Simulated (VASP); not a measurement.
Set up this calculation in VASP 6.6.1, as the native input.

| Item | Value |
| --- | --- |
| Task | single point |
| Functional | PBE |
| Potentials or basis | VASP PAW PBE potentials, release 64 (Sn_d, As) |
| Cutoff | 520 eV |
| k mesh | 8 × 8 × 8 |
| Occupations | gaussian, width 0.1 eV |
| Spin | collinear spin, zero start |
| Starting moments | [0.0, 0.0] μB |
| Dipole correction | no |
| Further INCAR settings | ALGO = Normal; EDIFF = 1e-06; NBANDS = 20 |

The structure of SnAs lies in POSCAR:

```
SnAs
1.0
    0.0000000000      2.8405000000      2.8405000000
    2.8405000000      0.0000000000      2.8405000000
    2.8405000000      2.8405000000      0.0000000000
Sn As
1 1
Direct
    0.0000000000      0.0000000000      0.0000000000
    0.5000000000      0.5000000000      0.5000000000
```

One way to write it, as run:

INCAR

```
PREC = Accurate
ENCUT = 520
EDIFF = 1E-6
ISMEAR = 0
SIGMA = 0.1
LREAL = F
LASPH = T
NELM = 150
ALGO = Normal
ISIF = 2
LWAVE = F
LCHARG = F
ISPIN = 2
MAGMOM = 0 0
LORBIT = 11
GGA = PE
NBANDS = 20
```

KPOINTS

```
Automatic mesh
0
Gamma
  8 8 8
```

Potentials or basis: VASP PAW PBE potentials, release 64 (Sn_d, As).

Run with:

```console
$ cat potpaw_PBE.64/Sn_d/POTCAR potpaw_PBE.64/As/POTCAR > POTCAR
$ mpirun -np 1 vasp_std > vasp.out
```

It gave:

- Pressure: 4.9 GPa
- Band gap on the k mesh: none (metal or under the smearing width)
- Net moment: 0.00 μB per cell
- Valence electrons inside the program's atomic spheres: Sn 12.21; As 2.76

Run time: 32 s on 1 thread of Intel(R) Xeon(R) Platinum 8488C (Sapphire Rapids), with other jobs on the host, peak memory 0.21 GiB.
